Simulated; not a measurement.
## ScP3H6O12 — ¹⁷O NMR of the central transition

Cell: a Materials Project structure (computed, not necessarily an observed phase), atoms as given.

Space group R3c:H (No. 161); a = 8.3158, c = 26.6385 Å, γ = 120.00°.

```
site  Wyckoff  site symmetry       x       y       z
  Sc       6a             3.  0.0000  0.0000  0.0815
  H3      18b              1  0.1303  0.4125  0.4912
  H9      18b              1  0.2012  0.3767  0.3913
   P      18b              1  0.3361  0.3196  0.4979
 O21      18b              1  0.4339  0.2720  0.4582
 O27      18b              1  0.2299  0.1697  0.5360
 O33      18b              1  0.2117  0.3858  0.4689
 O39      18b              1  0.8168  0.1750  0.1931
```

One atom of each set is listed; the run and its k-mesh use a cell of 44 atoms with edges of 10.09, 10.09, 10.09 Å.

All values are calculated (DFT, r2SCAN, plane waves and PAW, scalar-relativistic, 500 eV cutoff, Γ-centred 3×3×3 k-points, Fermi–Dirac smearing 0.02 eV), not measured.

¹⁷O has I = 5/2 and Q = -25.58 mb (Pyykkö 2018); at 28.2 T its Larmor frequency is ν₀ = 162.8 MHz. Only the quadrupole interaction is simulated: positions count from each site's isotropic chemical shift, and J coupling is left out, as are shift anisotropy and dipolar coupling, which fast spinning averages.

(1) What does the ¹⁷O spectrum (fast magic-angle spinning) show for each site?

## Answers

(1) 

| site | first shell | C_Q (MHz) | η | P_Q (MHz) | δ_QIS (ppm) | breadth (kHz) |
| --- | --- | --- | --- | --- | --- | --- |
| O21 | 1 P at 1.50 Å, 1 Sc at 2.09 Å, angle 152° | -5.68 | 0.08 | 5.69 | -7.32 | 2.62 |
| O27 | 1 P at 1.50 Å, 1 Sc at 2.10 Å, angle 155° | -5.69 | 0.15 | 5.71 | -7.39 | 2.69 |
| O33 | 1 H at 1.00 Å, 1 P at 1.59 Å, angle 115°; also 1 H at 2.07 Å | -7.72 | 0.95 | 8.80 | -17.5 | 6.31 |
| O39 | 1 H at 0.98 Å, 1 P at 1.62 Å; also 1 H at 1.78 Å | -8.22 | 0.98 | 9.46 | -20.2 | 7.23 |

δ_QIS = −(ν_Q²/30ν₀²)[I(I+1) − 3/4](1 + η²/3) × 10⁶ ppm with ν_Q = 3|C_Q|/[2I(2I−1)]; it falls as 1/B₀² in ppm, and the breadth as 1/B₀ in kHz.

At O21 and O27 V_zz points along the shorter of its two bonds, to P (within 4°) in each case.

The largest force is 0.8 eV/Å, so the atoms aren't at the calculated equilibrium and relaxing them would move these values.

A run of the calculation behind this (44 atoms in its input) took 3.9 min (wall time) on one thread of Arm Neoverse V1. The command was `dft run input.yaml --threads 1 --pin off --max-ram 2560MiB --backend cpu --events-out ev --progress --plain --runs-dir out`. The host was shared with other jobs. The program was a development build.
